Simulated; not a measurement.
## ZrO2: Zr-91 nuclear quadrupole resonance

Cell: a refined structure from the COD, taken as it stands.

```cif
data_ZrO2
_symmetry_space_group_name_H-M 'P2_1/c'
_symmetry_Int_Tables_number 14
_cell_length_a 5.0701
_cell_length_b 5.2095
_cell_length_c 5.1975
_cell_angle_alpha 90.000
_cell_angle_beta 98.441
_cell_angle_gamma 90.000
loop_
_atom_site_label
_atom_site_type_symbol
_atom_site_symmetry_multiplicity
_atom_site_Wyckoff_symbol
_atom_site_fract_x
_atom_site_fract_y
_atom_site_fract_z
Zr Zr 4 e 0.2752 0.0372 0.2091
O5 O 4 e 0.0819 0.3562 0.3208
O9 O 4 e 0.4441 0.7584 0.4893
```

One atom of each set is listed.

Computed with an electronic-structure code: DFT, PBE, plane waves and PAW, scalar-relativistic, 420 eV cutoff, Γ-centred 4×4×4 k-points, Fermi–Dirac smearing 0.02 eV.

Zr-91: I = 5/2, Q = -176.0 mb (year-2017 value). Static lattice, zero field.

(1) At which frequencies do the Zr-91 NQR lines lie?

Answers

(1) For I = 5/2 and η = 0 the lines are 3|C_Q|/20 and twice that; η pulls their ratio below 2.

```csv
site,atoms,V_zz (10²¹ V/m²),C_Q (MHz),η,line frequencies (MHz)
Zr,4,7.04,-29.9,0.44,"5.35, 8.67"
```

At this cell the PBE pressure is 10 GPa, so with PBE the cell would grow if it were relaxed. The entry's cell may itself be off. The largest force is 0.4 eV/Å, so the atoms aren't at the calculated equilibrium and relaxing them would move these values. Without spin–orbit coupling (the program notes it for Zr) the gradients can shift by some per cent, and by up to a factor of two, as the program warns.

Time and hardware: the run behind this (12 atoms in its input) took 23 s of wall time on one thread of Arm Neoverse V1. Launch command: `dft run input.yaml --threads 1 --pin off --max-ram 2560MiB --backend cpu --events-out ev --progress --plain --runs-dir out`. The host was shared, and the program was a development build.
